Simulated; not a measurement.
Crystal: Nb2O5.

```
Nb O
1.0
     6.50374   -1.92941    0.00000
     6.50374    1.92941    0.00000
    -0.05884    0.00000    4.01819
Nb O
2 5
Direct
  0.14652 0.14652 0.06806
  0.85348 0.85348 0.93194
  0.31490 0.31490 0.99457
  0.68510 0.68510 0.00543
  0.00000 0.00000 0.00000
  0.14904 0.14904 0.51563
  0.85096 0.85096 0.48437
```

The cell comes from a database or a generator and needn't be the stable form of this composition.

| Quantity | Value |
| --- | --- |
| Program | unnamed code |
| Task | relaxation of cell and atoms |
| Functional | PBE |
| Potentials or basis | built-in PAW |
| Cutoff | 420 eV (not typed: the program's choice for these potentials) |
| k mesh | 5 × 5 × 5 |
| Occupations | fermi-dirac, width 0.05 eV |
| Spin | no spin polarisation |

At the start: volume 14.41 Å³/atom.

Question: Where does the relaxation end?

Answer: It ends after 7 steps and the volume is 14.35 Å³/atom (-0.4 %); space group C2/m (No. 12, to 0.05 Å).

Step by step:
```tsv
step	energy change (eV)	largest force (eV/Å)	volume (Å³)
1	0.0000	0.5331	100.84
2	-0.0162	0.1659	100.14
3	-0.0170	0.0974	100.22
4	-0.0175	0.0273	100.38
5	-0.0176	0.0269	100.43
6	-0.0175	0.0030	100.47
7	-0.0162	0.0029	100.47
```

Final structure:
```
Nb O
1.0
     6.48843   -1.92220    0.00982
     6.48843    1.92220    0.00982
    -0.05263    0.00000    4.02762
Nb O
2 5
Direct
  0.14614 0.14614 0.06742
  0.85386 0.85386 0.93258
  0.31530 0.31530 0.99614
  0.68470 0.68470 0.00386
  0.00000 0.00000 0.00000
  0.14770 0.14770 0.50890
  0.85230 0.85230 0.49110
```

Caveat: the plane-wave basis is chosen anew once the cell has moved, so the energies of steps on either side of that aren't comparable; the pressure holds a Pulay correction of +0.6 GPa for the finite cutoff.

Cost: the PBE cell relaxation behind this (7 atoms in its input) took 13 s of wall time on 4 threads of Arm Neoverse V2, with a peak memory of 0.49 GiB. The command was `dft run input.yaml --threads 4 --pin off --max-ram 11264MiB --backend cpu --events-out ev --progress --plain --runs-dir out`. The host was shared, and the program was a development build.
